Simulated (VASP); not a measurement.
Set up this calculation in VASP 6.6.1, as the native input.

```
Task                   : single point
Functional             : r2SCAN
Potentials or basis    : VASP PAW PBE potentials, release 64 (Ga_d, Se)
Cutoff                 : 520 eV
k mesh                 : 6 × 6 × 6
Occupations            : gaussian, width 0.1 eV
Spin                   : no spin polarisation
Dipole correction      : no
Further INCAR settings : ALGO = Normal; EDIFF = 1e-06; NBANDS = 27
```

GaSe:

```xyz
4
Lattice="1.8871 1.0895 8.7047 -1.8871 1.0895 8.7047 0.0000 -2.1790 8.7047" Properties=species:S:1:pos:R:3 pbc="T T T"
Ga    0.0000    0.0000   24.8916
Ga    0.0000    0.0000    1.2133
Se    0.0000    0.0000    6.3282
Se    0.0000    0.0000   11.0730
```

Measurements of this composition are mostly on another form, of space group No. 187.

These files were run (other wordings do the same):

POSCAR

```
GaSe
1.0
    1.8870902652      1.0895120726      8.7046986292
   -1.8870902652      1.0895120726      8.7046986292
    0.0000000000     -2.1790241452      8.7046986292
Ga Se
2 2
Direct
    0.9531865600      0.9531865600      0.9531865600
    0.0464604800      0.0464604800      0.0464604800
    0.2423276300      0.2423276300      0.2423276300
    0.4240253300      0.4240253300      0.4240253300
```

INCAR.step1

```
SYSTEM = GaSe
PREC = Accurate
ENCUT = 520
ISMEAR = 0
SIGMA = 0.1
LREAL = .FALSE.
LASPH = .TRUE.
NELM = 100
NBANDS = 27
GGA = PE
ALGO = Normal
EDIFF = 1E-4
LWAVE = .TRUE.
LCHARG = .FALSE.
```

INCAR.step2

```
SYSTEM = GaSe
PREC = Accurate
ENCUT = 520
EDIFF = 1E-6
ISMEAR = 0
SIGMA = 0.1
LREAL = .FALSE.
LASPH = .TRUE.
NELM = 100
ALGO = Normal
ISIF = 2
LWAVE = .FALSE.
LCHARG = .FALSE.
METAGGA = R2SCAN
LMIXTAU = .TRUE.
NBANDS = 27
ISTART = 1
```

KPOINTS

```
regular mesh
0
G
  6 6 6
  0 0 0
```

Potentials or basis: VASP PAW PBE potentials, release 64 (Ga_d, Se).

Command:

```console
$ cat potpaw_PBE.64/Ga_d/POTCAR potpaw_PBE.64/Se/POTCAR > POTCAR
$ cp INCAR.step1 INCAR
$ mpirun -np 1 vasp_std > vasp.out
$ cp INCAR.step2 INCAR
$ mpirun -np 1 vasp_std > vasp.out
```

Results of the run:

```yaml
Pressure: -0.1 GPa
Largest_force: 0.034 eV/Å
Band_gap_on_the_k_mesh: 1.80 eV, direct
```

Caveat: the PAW data sets were made with another functional, which shifts forces and pressure a little.

Wall time 14 min on 1 thread of Intel(R) Xeon(R) 6975P-C (Granite Rapids) (shared host), peak memory 0.8 GiB.
